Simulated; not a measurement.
Is this Mn3Pt result the lowest state?

We look at Mn3Pt: a measured crystal structure (space group Pm-3m), with 4 atoms per cell. Source: COD entry 1522202; it may be a high-temperature, high-pressure or metastable form.

Level of theory: DFT, PBE, PAW, plane waves, scalar-relativistic in a development build ahead of 0.2.0.

```yaml
crystal:
  lattice:
    - [3.833, 0.0, 0.0]
    - [0.0, 3.833, 0.0]
    - [0.0, 0.0, 3.833]
  atoms:
    - { symbol: Pt, position: [0.0, 0.0, 0.0] }
    - { symbol: Mn, position: [0.0, 0.5, 0.5], spin: 2.25 }
    - { symbol: Mn, position: [0.5, 0.0, 0.5], spin: -2.25 }
    - { symbol: Mn, position: [0.5, 0.5, 0.0], spin: 2.25 }
magnetization:
  spin_polarized: true
hamiltonian:
  xc: pbe
  pseudopotentials: { kind: paw }
basis:
  ecutwfc: 420
kpoints:
  mp_grid: { grid: [7, 7, 7] }
scf:
  occupations: { method: fermi_dirac, width: 0.1 }
  lower_state_search: "off"
output:
  forces: true
  stress: true
```

Time: 11 s on 2 threads of Arm Neoverse V1, with other jobs on the host, peak memory 0.44 GiB.

The end of the output:

```
SCF converged after 19 iterations
Magnetization: 2.7399 μB (32.8700 up, 30.1300 down)
Absolute magnetization: 9.9353 μB (∫|ρ↑−ρ↓|, with the PAW one-centre terms)
Spin contamination: 3.2503 ħ² per cell (⟨S²⟩ above its minimum at these occupations)
Per-site moments (μB) at R_I (Å): [(0.0908, 1.1180), (3.0060, 1.1180), (-3.3942, 1.1180), (3.0060, 1.1180)]
Free energy (F): -24220.377407 eV
Harris-Foulkes:  -24220.377407 eV  (|F-HF|=4.44e-8)
Internal energy: -24220.270904 eV  (E = F + TS)
E sigma→0 (E₀):  -24220.324156 eV
Entropy (-TS):   -0.106503 eV (-26.626 meV/atom)
Fermi energy:    17.922096 eV
--- Forces (eV/Å), atoms counted from 1 ---
  atom   1  Pt    -0.00000000     0.00000000     0.00000000
  atom   2  Mn     0.00000000     0.00000000     0.00000000
  atom   3  Mn    -0.00000000     0.00000000     0.00000000
  atom   4  Mn     0.00000000     0.00000000     0.00000000
--- Stress (GPa, compression-positive) ---
       -5.919202       0.000000       0.000000
        0.000000      -5.870820       0.000000
        0.000000       0.000000      -5.919202
  P = ⅓ Tr σ = -5.9031 GPa (-59.031 kbar)
```

Site moments are taken inside atomic spheres and don't add up to the total.

Q: Would you trust this as the ground state? If a lower solution is known, describe it.

A: As far as the runs go, yes: it is the lowest of 3 states reached by 13 converged runs, and the next lies 277 meV/atom higher (ferromagnetic, site moments Pt1 0.21, Mn2 3.08, Mn3 3.08, Mn4 3.08 μB, total 9.60 μB per cell, no gap on the k-mesh). That doesn't prove a ground state. Orders that need a larger cell or non-collinear spins weren't tried.
